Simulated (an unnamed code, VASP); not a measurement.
# Cross-check of Si53SbC54 (Sb_Si) between VASP and the unnamed code, part 2 of 2

One calculation is typed for both programs; each brings its own data sets. How far apart do they land? Of the first pair: The structure shown is the start of the unnamed-code relaxation below; VASP solves that cell, so the two are compared at the walk's first step.

VASP 6.6.1 and the unnamed code.

So far. Step 4 (Comparison): The forces differ by 42 meV/Å r.m.s., which is 3.9 % of the r.m.s. force of 1.060 eV/Å (both taken over all components). At the cell compared the moments add up to 1.14 μB in the unnamed code and 0.25 μB in VASP, so unlike magnetic states are compared. Step 5 (unnamed code: relaxation, r2SCAN): This is the run of step 2 again, met here at its other cell.

### 6. VASP: single point, r2SCAN, relaxed atoms in a fixed cell, pair 2

Level of this step: r2SCAN, spin-polarised from a ferromagnetic start; plane waves and PAW (Si, C, Sb) (VASP).

The same cell, functional and mesh now go to VASP, with its own data sets.

INCAR reads:

```
SYSTEM = Si53SbC54
PREC = Accurate
ENCUT = 580
EDIFF = 1E-06
NELM = 200
ISMEAR = 0
SIGMA = 0.01
LREAL = Auto
ALGO = Normal
METAGGA = R2SCAN
LASPH = .TRUE.
NBANDS = 296
ISPIN = 2
MAGMOM = 0 0 0 0 0 0 0 0 0 0 0 0 0 0 0 0 0 0 0 0 0 0 0 0 0 0 0 0 0 0 0 0 0 0 0 0 0 0 0 0 0 0 0 0 0 0 0 0 0 0 0 0 0 0 -0 0 0 0.01 0 0 0 0 0 -0 0 0 0 -0 0 0 -0 0.01 0 -0 0 0 -0 0 -0 0 0 0.01 0 0 0 0 0 0 0 0 0 0 0 -0 0 0 0 -0 0 0 -0 0 -0 0 0 0.01 0 0
LORBIT = 11
LWAVE = .FALSE.
LCHARG = .FALSE.
ISIF = 2
ISYM = 0
NUPDOWN = 1
GGA_COMPAT = .FALSE.
LMIXTAU = .TRUE.
NCORE = 2
```

POSCAR reads:

```
Si53SbC54
1.0
    9.2359949358      0.0000000000      0.0000000000
   -4.6179974679      7.9986062436      0.0000000000
    0.0000000000      0.0000000000     15.1078644000
Si C Sb
53 54 1
Direct
    0.1121055732      0.2210916678      0.8329211331
    0.2222560389      0.1127030647      0.3320463677
[... 2 atom lines left out ...]
    0.0044065041      0.0060325230      0.4993137991
[... 2 atom lines left out ...]
    0.2217795656      0.4459201448      0.3322834481
    0.2222705470      0.4442573907      0.6666932222
[... 1 atom line left out ...]
    0.9998973854      0.3343136801      0.4995274696
[... 5 atom lines left out ...]
    0.0048383263      0.6675354674      0.4997808670
[... 8 atom lines left out ...]
    0.5529277379      0.4417281187      0.3292313943
    0.5545923181      0.4403710817      0.6705748095
[... 1 atom line left out ...]
    0.3281111625      0.3297799999      0.4993440794
[... 2 atom lines left out ...]
    0.5531716339      0.7817175471      0.3292453066
    0.5543894433      0.7793558471      0.6701076324
[... 1 atom line left out ...]
    0.3288642062      0.6671834930      0.4995913723
[... 2 atom lines left out ...]
    0.8889247211      0.1130492380      0.3322813425
    0.8895423434      0.1115394269      0.6666875005
[... 1 atom line left out ...]
    0.6670310414      0.0053938920      0.4996054074
[... 2 atom lines left out ...]
    0.8888244525      0.4459825832      0.3324723898
    0.8892540090      0.4444622354      0.6665724636
[... 1 atom line left out ...]
    0.6664321984      0.3290899403      0.4998027272
[... 2 atom lines left out ...]
    0.8932554395      0.7820539161      0.3292099970
    0.8933678776      0.7791068776      0.6705445382
[... 3 atom lines left out ...]
    0.9997363957      0.0019381939      0.3741534157
[... 2 atom lines left out ...]
    0.2228174654      0.1111413520      0.5423682814
[... 5 atom lines left out ...]
    0.2225617025      0.4451354705      0.5416048429
[... 2 atom lines left out ...]
    0.9993563244      0.6690654775      0.3744144409
    0.1138897846      0.8895558736      0.7099638150
[... 1 atom line left out ...]
    0.2228916773      0.7788714076      0.5420085410
[... 3 atom lines left out ...]
    0.4443160746      0.2199955715      0.7100041472
[... 1 atom line left out ...]
    0.5547433971      0.1107486847      0.5420503096
[... 2 atom lines left out ...]
    0.3332175720      0.3353961862      0.3741658634
    0.4449715671      0.5549348649      0.7080555110
    0.5552060395      0.4438919035      0.2059009533
    0.5451292619      0.4249750929      0.5458058649
[... 2 atom lines left out ...]
    0.3332092045      0.6687918040      0.3744131436
    0.4443447282      0.8894558929      0.7098039489
    0.5551540065      0.7791105585      0.2059965619
    0.5464596298      0.7875979174      0.5457197871
[... 2 atom lines left out ...]
    0.6661798201      0.0017696261      0.3744223765
[... 2 atom lines left out ...]
    0.8889565146      0.1115162635      0.5415866169
[... 2 atom lines left out ...]
    0.6658853642      0.3356078389      0.3744189486
    0.7786081088      0.5552174328      0.7083226038
[... 1 atom line left out ...]
    0.8885115480      0.4451671792      0.5413019179
[... 2 atom lines left out ...]
    0.6664402561      0.6687960199      0.3628216155
    0.7786080567      0.8885689412      0.7080262051
    0.8905088942      0.7791427939      0.2058854799
    0.9089892075      0.7887963699      0.5457361431
[... 1 atom line left out ...]
    0.6666920155      0.6673590802      0.4992917237
```

KPOINTS reads:

```
Points of the shifted mesh
1
Reciprocal
 0.2500000000  0.2500000000  0.2500000000 1
```

Potentials, in the order of the species: Si, C and Sb (PBE family, release 64).

Launch:

```sh
$ mpirun -np 8 vasp_std
```

Output:

```text
[banner, memory and clock lines left out]
running    8 mpi-ranks, on    1 nodes
[...]
[... a notice as in an earlier step ...]

 LDA part: xc-table for (None), standard interpolation
 POSCAR, INCAR and KPOINTS ok, starting setup
[...]
entering main loop
       N       E                     dE             d eps       ncg     rms          rms(c)
DAV:   1     0.123425125067E+04    0.12343E+04   -0.21710E+05  1184   0.149E+03
DAV:   2    -0.105174958119E+04   -0.22860E+04   -0.21518E+04  1448   0.255E+02
DAV:   3    -0.121692906714E+04   -0.16518E+03   -0.16339E+03  1456   0.643E+01
DAV:   4    -0.122101979027E+04   -0.40907E+01   -0.40733E+01  1456   0.110E+01
[...]
DAV:  23    -0.105994793839E+04   -0.70693E-04   -0.40140E-05  1256   0.131E-02    0.119E-02
DAV:  24    -0.105994794355E+04   -0.51577E-05   -0.45553E-06  1232   0.442E-03    0.100E-02
DAV:  25    -0.105994794361E+04   -0.58455E-07   -0.52317E-07   688   0.141E-03
   1 F= -.10599479E+04 E0= -.10599479E+04  d E =-.535253E-12  mag=     1.0000
```

From OUTCAR (step 6):

```text
  FREE ENERGIE OF THE ION-ELECTRON SYSTEM (eV)
  ---------------------------------------------------
  free  energy   TOTEN  =     -1059.9479436094 eV

  energy  without entropy=    -1059.9479436094  energy(sigma->0) =    -1059.94794361

 magnetization (x)
# of ion       s       p       d       tot
------------------------------------------
    1        0.000   0.001   0.000   0.002
    2        0.002   0.001   0.000   0.003
    3        0.001   0.006   0.000   0.006
    4        0.000   0.003   0.000   0.003
    5        0.000   0.005   0.000   0.005
    6        0.000   0.001   0.000   0.001
    7        0.000   0.002   0.000   0.002
    8        0.000   0.001   0.000   0.001
    9        0.001   0.005   0.000   0.006
   10        0.000   0.002   0.000   0.002
   11        0.000   0.001   0.000   0.002
   12        0.000   0.001   0.000   0.001
   13        0.000   0.001   0.000   0.001
[...]
--------------------------------------------------
tot          0.090   0.126   0.006   0.222
```

The run ends at a pressure of 1.30 GPa, with forces up to 0.12 eV/Å.

### 7. Side by side

What differs besides the data sets and the points named for the pairs above, as far as they apply: the data sets hold 443 valence electrons in the unnamed code (on its PAW soft_1 files) and 433 in VASP. Total energies have different zeros and are not compared.

Both answers:

```csv
quantity,unnamed code,VASP,difference
"total moment, fixed by the input (μB)",1.00,1.00,0.00
```

The largest component of a force difference here is 115 meV/Å.

### 8. Results

```json
{
 "r.m.s. force difference (single point, r2SCAN, start cell, pair 1)": "3.9 % of the r.m.s. force",
 "r.m.s. force difference (single point, r2SCAN, relaxed atoms in a fixed cell, pair 2)": "13 meV/Å"
}
```

The r.m.s. force difference is 3.9 % of the r.m.s. force (single point, r2SCAN, start cell, pair 1), beyond the 3 % picked in this series as the mark of a large difference. The data sets hold unlike numbers of valence electrons (443 in the unnamed code and 433 in VASP), so part of the differences may come from the potentials. The single point, r2SCAN, start cell, pair 1 pair compares unlike magnetic states, so its differences don't measure the programs. What causes the difference of the single point, r2SCAN, start cell, pair 1 pair stays open here. The single point, r2SCAN, relaxed atoms in a fixed cell, pair 2 pair compares unlike magnetic states, so its differences don't measure the programs. What causes the difference of the single point, r2SCAN, relaxed atoms in a fixed cell, pair 2 pair stays open here. Such differences can come from data sets, numerical settings and the points named under the comparisons, not from the functional's error against experiment.

[Lines on the potential files, build, host, timing and source positions are cut from VASP's logs without a mark.]

[Logs are printed without paths, hosts, clocks, repeated set-up lines and the standing remarks that a program may print on its own settings, such as how far it seeks lower states.]

[Hosts, paths, dates, database ids (printed as entryN), source tags and the programs' standing remarks are cut or masked in the printed files.]

[VASP runs that did not converge can be left out without a line of their own.]
